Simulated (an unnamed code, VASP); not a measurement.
## Ta, level by level in two programs

```
Ta
1.0
    -1.68367    1.68367    1.68367
     1.68367   -1.68367    1.68367
     1.68367    1.68367   -1.68367
Ta
1
Direct
  0.00000 0.00000 0.00000
```

Change from the starting cell: volume scaled by 1.06.

Single points on this cell with VASP 6.6.1 and the unnamed code. Each row is one pair of runs. Alike in all rows: spin: off; k mesh: 11 × 11 × 11; smearing: fermi-dirac, width 0.05 eV; VASP's potentials, cutoff: VASP PAW PBE potentials, release 64 (Ta_pv), 520 eV.

```csv
level,"unnamed code's potentials, cutoff","gap on the k mesh at the Fermi level (eV), VASP","gap on the k mesh at the Fermi level (eV), the unnamed code","pressure (GPa), VASP","pressure (GPa), the unnamed code"
PBE,"unnamed-code PAW, 420 eV",none,none,-8.0,-8.0
PBE,"unnamed-code PAW earlier set, 640 eV",none,none,-8.0,-8.0
PBE,"JTH PAW, 1290 eV",none,none,-8.0,-8.0
PBE,"SPMS NC, 463 eV",none,none,-8.0,-8.1
PBE,"PseudoDojo standard (PBE files), 789 eV",none,none,-8.0,-8.1
PBE,"PseudoDojo stringent (PBE files), 1796 eV",none,none,-8.0,-8.4
PBE,"unnamed-code NC, 1000 eV",none,none,-8.0,-8.0
PBEsol,"unnamed-code PAW, 420 eV",none,none,-14.2,-14.2
```

Pressure (GPa): the two programs differ by at most 0.4.

A gap of «none» marks a metal or a gap that the smearing closes.

Caveats: the PAW data sets were made with another functional, which shifts forces and pressure a little (VASP); the PAW data sets come from PBE, with cores solved anew for the run's functional, which leaves a small shift of forces and pressure (unnamed code).

Wall times: PBE single point in the unnamed code (7 runs), 0.39 to 3.4 s each on 1 to 2 threads; PBEsol single point in the unnamed code, 2.3 s on one thread. They ran on various AMD EPYC, Arm Neoverse and Intel Xeon processors. Each time covers all that its run computed. The hosts were shared, and the unnamed code was a development build.
